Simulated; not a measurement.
LiF: do energies and stresses tell the same story?

Level of theory: DFT PBE, scalar-relativistic, plane waves, PAW.

Cutoff 420 eV; k points 10×10×10 on the computed 2-atom cell (Γ-centred); Gaussian smearing, width 0.02 eV; no spin polarisation.

Relaxed cell: Fm-3m, a = 4.067 Å, b = 4.067 Å, c = 4.067 Å, α = 90.00°, β = 90.00°, γ = 90.00°, 2 atoms in the primitive cell.

Energies at zero smearing and pressures from the stress tensor, at volumes with shape and atoms relaxed:
```csv
V (Å³/atom),E − E(first) (meV/atom),P (GPa)
7.905,0.00,4.79
8.157,-5.53,2.24
8.409,-7.20,0.04
8.661,-5.80,-1.83
8.914,-1.58,-3.44
```

Check P = −dE/dV between neighbouring volumes, and get the bulk modulus from the pressures alone.

With 1 eV/Å³ = 160.2 GPa:
```json
{"middle V (Å³/atom)": "8.031", "−ΔE/ΔV (GPa)": "3.510", "mean P (GPa)": "3.513"}
{"middle V (Å³/atom)": "8.283", "−ΔE/ΔV (GPa)": "1.061", "mean P (GPa)": "1.141"}
{"middle V (Å³/atom)": "8.535", "−ΔE/ΔV (GPa)": "-0.885", "mean P (GPa)": "-0.893"}
{"middle V (Å³/atom)": "8.788", "−ΔE/ΔV (GPa)": "-2.680", "mean P (GPa)": "-2.636"}
```

The two differ by 0.08 GPa at most. The mean of two end pressures misses the average over a step by about ΔV² P″/12, up to 0.03 GPa here; with that taken off 0.05 GPa remains, from the finite cutoff, the mesh or the relaxation's tolerance. Around V = 8.409 Å³/atom, the two neighbours give B = −V ΔP/ΔV = 8.409 × 4.07 / 0.505 = 67.8 GPa, against B0 = 67.4 GPa from the Birch–Murnaghan fit of the energies.

Wall-clock times with 2 atoms in the input, where recorded: PBE single point (8 runs), 0.71 to 8.9 s each; PBE cell relaxation, 5.1 s. They ran on one thread of Arm Neoverse V1. Launch command: `dft run input.yaml --threads 1 --pin off --max-ram 2560MiB --backend cpu --events-out ev --progress --plain --runs-dir out`. This isn't a like-for-like benchmark. The hosts were shared, so the times are rough. The program was a development build.
